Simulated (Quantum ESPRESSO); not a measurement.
CuS under changes of volume

One of the cells (30.240 Å³/atom); the others are scaled copies at fixed shape and fractional positions:

```
CELL_PARAMETERS angstrom
3.62300 0.00000 0.00000
-1.81150 3.13761 0.00000
0.00000 0.00000 5.32036
ATOMIC_POSITIONS crystal
Cu 0.33333 0.66667 0.98421
S 0.66667 0.33333 0.89165
```

Measurements of this composition are mostly on another form, of space group No. 194.

| Item | Value |
| --- | --- |
| Program | Quantum ESPRESSO 7.5 |
| Functional | PBE |
| Potentials or basis | SSSP 1.3 efficiency PBE |
| Cutoff | 748 eV |
| Density cutoff | 5987 eV |
| k mesh | 9 × 9 × 5 |
| Occupations | fermi-dirac, width 0.05 eV |
| Spin | no spin polarisation |

| volume (Å³/atom) | energy over the lowest point (meV/atom) | pressure (GPa) | largest force (eV/Å) |
| --- | --- | --- | --- |
| 28.425 | ? | ? | ? |
| 29.030 | 25.17 | 3.7 | 0.255 |
| 29.635 | 13.15 | 2.6 | 0.143 |
| 30.240 | 5.20 | 1.5 | 0.040 |
| 30.845 | 0.94 | 0.6 | 0.056 |
| 31.449 | 0.00 | -0.2 | 0.144 |
| 32.054 | 2.03 | -1.0 | 0.226 |

Problem. What does the run at 28.425 Å³/atom give?

Solution. Energy over the lowest point 41.76 meV/atom; pressure 5.0 GPa; largest force 0.376 eV/Å.

Worked out: A Birch-Murnaghan fit of order 3 (a polynomial in V^(-2/3)) to the other rows has its minimum at 31.33 Å³/atom with B0 = V·E''(V) = 42 GPa and B' = 4.4 at fixed shape and positions, which overstates the stiffness. It gives 41.74 meV/atom at 28.425 Å³/atom, against the run's 41.76, and -dE/dV = 5.0 GPa, against 5.0.

Energies are extrapolated to zero smearing.

Caveats: this functional lacks dispersion, which binds the layers, so the pressure and a relaxed spacing across them are unreliable; the run has no spin polarisation.

Timing: 7 timed runs behind this (PBE single point; inputs of 2 atoms) needed 40 to 52 s of wall time each (median 49 s), on one thread of Arm Neoverse V1. Launch command: `OMP_NUM_THREADS=1 pw.x -in pw.in > pw.out`. The hosts were shared, so the times are rough.
